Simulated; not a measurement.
Theory: DFT PBE, scalar-relativistic, plane waves, PAW. All cells share a 420 eV cutoff and Γ-centred k meshes spaced at most about 0.3 Å⁻¹ (2π included). No spin polarisation.

Temperature and zero-point effects are left out.

Two forms of Si3N4 were relaxed alike.

A.

```xyz
14
Lattice="-3.2452 3.2452 3.2452 3.2452 -3.2452 3.2452 3.2452 3.2452 -3.2452" Properties=species:S:1:pos:R:3 pbc="T T T"
Si    1.6226    2.4339    0.0000
Si    0.0000    1.6226    2.4339
Si    0.0000    4.8678    0.8113
Si    2.4339    0.0000    1.6226
Si    0.8113    0.0000    4.8678
Si    4.8678    0.8113    0.0000
N    -1.4191    1.8261    1.4191
N    -0.2035    0.2035    3.4487
N     3.0417    3.0417    3.0417
N     3.4487   -0.2035    0.2035
N     1.4191    1.4191    1.4191
N     1.8261    1.4191   -1.4191
N     0.2035    3.4487   -0.2035
N     1.4191   -1.4191    1.8261
```

B.

```xyz
14
Lattice="0.0000 3.8946 3.8946 3.8946 0.0000 3.8946 3.8946 3.8946 0.0000" Properties=species:S:1:pos:R:3 pbc="T T T"
Si    2.9210    2.9210    4.8683
Si    2.9210    4.8683    2.9210
Si    4.8683    2.9210    2.9210
Si    4.8683    4.8683    4.8683
Si    1.9473    1.9473    1.9473
Si    0.0000    0.0000    0.0000
N     6.7575    6.7575    6.7575
N     2.9791    4.8102    4.8102
N     4.8102    4.8102    2.9791
N     4.8102    2.9791    4.8102
N     4.9264    4.9264    6.7575
N     4.9264    6.7575    4.9264
N     2.9791    2.9791    2.9791
N     6.7575    4.9264    4.9264
```

Question: Which would you expect to be lower, and how large is the difference?

Answer: A is lower, by 44 meV/atom. A has space group I-43d (No. 220), 9.8 Å³/atom and a gap of 4.04 eV on its mesh; B has space group Fd-3m (No. 227), 8.4 Å³/atom and a gap of 3.34 eV. Counting N atoms around Si (those within 1.25 times the shortest such distance or 1.15 times the sum of covalent radii, 1.27 where that leaves under three; a slash parts the counts of unlike sites), A has Si 4 and B has Si 4/6. The lower one is the more open, so pressure narrows the difference. Origin: A, reached from a cell as deposited in COD, among other starts; B, reached from a Materials Project cell, among other starts. The lowest form computed isn't among them: it has space group P6_3/m (No. 176), 10.6 Å³/atom, is reached from a measured cell (COD) and lies 99 meV/atom below the best shown.

Kohn–Sham gaps at this level usually fall short of measured ones. Some types were kept out of the candidates beforehand, so the set may lack a known form.
